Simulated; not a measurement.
IrPt:

```
Pt Ir
1.0
     1.39242    0.80392    4.49970
    -1.39242    0.80392    4.49970
     0.00000   -1.60783    4.49970
Pt Ir
1 1
Cartesian
  0.0000 0.0000 6.7495
  0.0000 0.0000 0.0000
```

The cell comes from a database or a generator and needn't be the stable form of this composition.

| Item | Value |
| --- | --- |
| Program | unnamed code |
| Task | relaxation of cell and atoms |
| Functional | HSE06 |
| Potentials or basis | built-in PAW |
| Cutoff | 420 eV (not typed: the program's choice for these potentials) |
| k mesh | 6 × 6 × 6 |
| Occupations | fermi-dirac, width 0.05 eV |
| Spin | no spin polarisation |

At the start: volume 15.11 Å³/atom.

How do energy, volume and symmetry change on relaxing?

It ends after 5 steps and the volume is 14.50 Å³/atom (-4.0 %); space group R-3m (No. 166, to 0.05 Å).

Step by step:
| step | energy change (eV) | largest force (eV/Å) | volume (Å³) |
| --- | --- | --- | --- |
| 1 | 0.0000 | 0.0000 | 30.22 |
| 2 | -0.0489 | 0.0000 | 29.22 |
| 3 | -0.0507 | 0.0000 | 28.98 |
| 4 | -0.0507 | 0.0000 | 29.00 |
| 5 | -0.0501 | 0.0000 | 29.00 |

Final structure:
```
Pt Ir
1.0
     1.37565    0.79423    4.42390
    -1.37565    0.79423    4.42390
     0.00000   -1.58847    4.42390
Pt Ir
1 1
Direct
  0.50000 0.50000 0.50000
  0.00000 0.00000 0.00000
```

Caveat: the k mesh is coarse (spacing up to 0.44 Å⁻¹), so the values aren't converged, least of all with exact exchange; the plane-wave basis is chosen anew once the cell has moved, so the energies of steps on either side of that aren't comparable; the PAW data sets come from PBE, with cores solved anew for the run's functional, which leaves a small shift of forces and pressure.

Cost: the HSE06 cell relaxation behind this (2 atoms in its input) took 86 s of wall time on one NVIDIA H100 GPU, with 2 threads of AMD EPYC 7R13 (Zen 3). The host was shared, and the program was a development build.
